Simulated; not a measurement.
SnPt: the effect of functional

SnPt:

```
Pt Sn
1.0
     4.12856    0.00000    0.00000
    -2.06428    3.57544    0.00000
     0.00000    0.00000    5.47653
Pt Sn
2 2
Direct
  0.00000 0.00000 0.50000
  0.00000 0.00000 0.00000
  0.66667 0.33333 0.75000
  0.33333 0.66667 0.25000
```

The cell isn't the ideal one: volume scaled by 1.02.

Alike in all runs:

| Quantity | Value |
| --- | --- |
| Program | unnamed code |
| Task | single point |
| Potentials or basis | built-in PAW |
| k mesh | 8 × 8 × 5 |
| Occupations | fermi-dirac, width 0.05 eV |
| Spin | no spin polarisation |

Question: One run gave: pressure 0.6 GPa. Which functional did it use?
A. r2SCAN
B. LDA
C. PBEsol

Answer: A.

```tsv
functional	cutoff	pressure (GPa)
LDA	420 eV (not typed: the program's choice for these potentials)	-4.6
PBEsol	420 eV (not typed: the program's choice for these potentials)	-1.4
r2SCAN	500 eV (not typed: the program's choice for these potentials)	0.6
```

Caveats: the PAW data sets come from PBE, with cores solved anew for the run's functional, which leaves a small shift of forces and pressure.

Wall times with 4 atoms in the input: LDA single point, 3.9 s; PBEsol single point, 5 s; r2SCAN single point, 8.9 s. They ran on one thread of Intel Xeon at 2.3 GHz. This isn't a like-for-like benchmark. The hosts were shared, and the program was a development build.
